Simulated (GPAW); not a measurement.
CsI:

```xyz
2
Lattice="0.0000 3.9051 3.9051 3.9051 0.0000 3.9051 3.9051 3.9051 0.0000" Properties=species:S:1:pos:R:3 pbc="T T T"
Cs    0.0000    0.0000    0.0000
I     3.9051    3.9051    3.9051
```

The cell comes from a database or a generator and needn't be the stable form of this composition.

Base run:

```yaml
Program: GPAW 26.7.0
Functional: PBEsol
Potentials_or_basis: PAW data sets generated in the run's folder for this functional
Cutoff: 600 eV
Basis: pw
k_mesh: 6 × 6 × 6
Occupations: gaussian, width 0.05 eV
Spin: no spin polarisation
```

Its results: band gap on the k mesh 3.79 eV, direct; pressure -0.5 GPa.

Question: The run is repeated on the same cell with these changes: occupations from gaussian, width 0.05 eV to fermi-dirac, width 0.02 eV; dispersion from none to D3(BJ). What comes out?

Answer: Band gap on the k mesh 3.79 eV, direct; pressure -1.2 GPa.

Caveats: spin-orbit coupling is left out, which moves the levels of the heavy elements.

Wall-clock times with 2 atoms in the input: PBEsol+D3(BJ) single point, 25 s; PBEsol single point, 26 s. They ran on one thread of Intel Xeon Platinum 8259CL (Skylake/Cascade Lake). The times give a sense of scale, and aren't a controlled comparison. The hosts were shared with other jobs, which can slow a run.
